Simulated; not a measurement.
TiCo: the effect of fixed moment

The system is TiCo.

```
Co Ti
1.0
     2.98611    0.00000    0.00000
     0.00000    2.98611    0.00000
     0.00000    0.00000    2.98611
Co Ti
1 1
Cartesian
  1.4931 1.4931 1.4931
  0.0000 0.0000 0.0000
```

The cell comes from a database or a generator and needn't be the stable form of this composition.

Alike in all runs:

| Property | Result |
| --- | --- |
| Program | unnamed code |
| Task | single point |
| Functional | PBEsol |
| Potentials or basis | built-in PAW |
| Cutoff | 420 eV (not typed: the program's choice for these potentials) |
| k mesh | 8 × 8 × 8 |
| Occupations | fermi-dirac, width 0.05 eV |

```tsv
fixed moment	spin	starting moments	energy over the lowest run (meV/atom)	pressure (GPa)
0	collinear spin, program default start	-	0.6	-9.5
0.8	collinear spin, ferromagnetic start	[0.5333333333, 0.2666666667] μB	0.0	-7.3
1.5	collinear spin, ferromagnetic start	[1.0, 0.5] μB	?	?
2.2	collinear spin, ferromagnetic start	[1.4666666667, 0.7333333333] μB	308.4	-0.9
3	collinear spin, ferromagnetic start	[2.0, 1.0] μB	600.3	5.0
3.8	collinear spin, ferromagnetic start	[2.5333333333, 1.2666666667] μB	998.9	11.9
4.5	collinear spin, ferromagnetic start	[3.0, 1.5] μB	1431.2	18.8
6	collinear spin, ferromagnetic start	[4.0, 2.0] μB	2798.0	37.3
```

Question: What does the run with fixed moment 1.5 give?

Answer: Energy over the lowest run 89.6 meV/atom; pressure -5.2 GPa.

Worked out: A parabola through the other rows of the energy over the lowest run, of slope 191 meV/atom per unit of fixed moment there, gives 95.2 meV/atom, against the run's 89.6. A parabola through the other rows of the pressure, of slope 4.8 GPa per unit of fixed moment there, gives -4.5 GPa, against the run's -5.2.

Caveats: the total moment is fixed, so each spin has its own Fermi level; the PAW data sets come from PBE, with cores solved anew for the run's functional, which leaves a small shift of forces and pressure; the thresholds are loose for stress; the pressure on the cell as given is tens of GPa (some runs).

Run times: 8 timed runs behind this (PBEsol single point; inputs of 2 atoms) took 0.92 to 2.1 s of wall time each (median 1.8 s), on 2 threads of Arm Neoverse V2. Launch command: `dft run input.yaml --threads 2 --pin off --max-ram 5632MiB --backend cpu --events-out ev --progress --plain --runs-dir out`. The hosts were shared, and the program was a development build.
